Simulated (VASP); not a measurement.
MgTe: single point with PBE

The system is MgTe.

```
Mg Te
1.0
     0.00000    2.98762    2.98762
     2.98762    0.00000    2.98762
     2.98762    2.98762    0.00000
Mg Te
1 1
Cartesian
  0.0000 0.0000 0.0000
  2.9876 2.9876 2.9876
```

The cell comes from a database or a generator and needn't be the stable form of this composition.

```json
{
  "Program": "VASP 6.6.1",
  "Task": "single point",
  "Functional": "PBE",
  "Potentials or basis": "VASP PAW PBE potentials, release 64 (Mg, Te)",
  "Cutoff": "520 eV",
  "k mesh": "10 × 10 × 10",
  "Occupations": "gaussian, width 0.05 eV",
  "Spin": "no spin polarisation"
}
```

```
Pressure               : -0.1 GPa
Band gap on the k mesh : 0.43 eV, indirect (least direct gap 2.09 eV)
```

Levels at points of the mesh, in eV from the valence-band top:
```csv
k point,band 2,band 3,band 4,band 5,band 6,band 7
"(0.00, 0.00, 0.00)",0.00,0.00,0.00,2.09,6.01,6.01
"(0.50, 0.00, 0.00)",-4.77,-0.49,-0.49,3.17,4.44,4.44
"(0.50, 0.50, 0.00)",-4.01,-1.78,-1.78,0.43,3.14,9.94
```

Run time: 20 s on 1 thread of AMD EPYC 7R13 Processor (Zen 3) (shared host), peak memory 0.16 GiB.

Caveat: spin-orbit coupling is left out, which moves the levels of the heavy elements. A k mesh can miss the band edges.
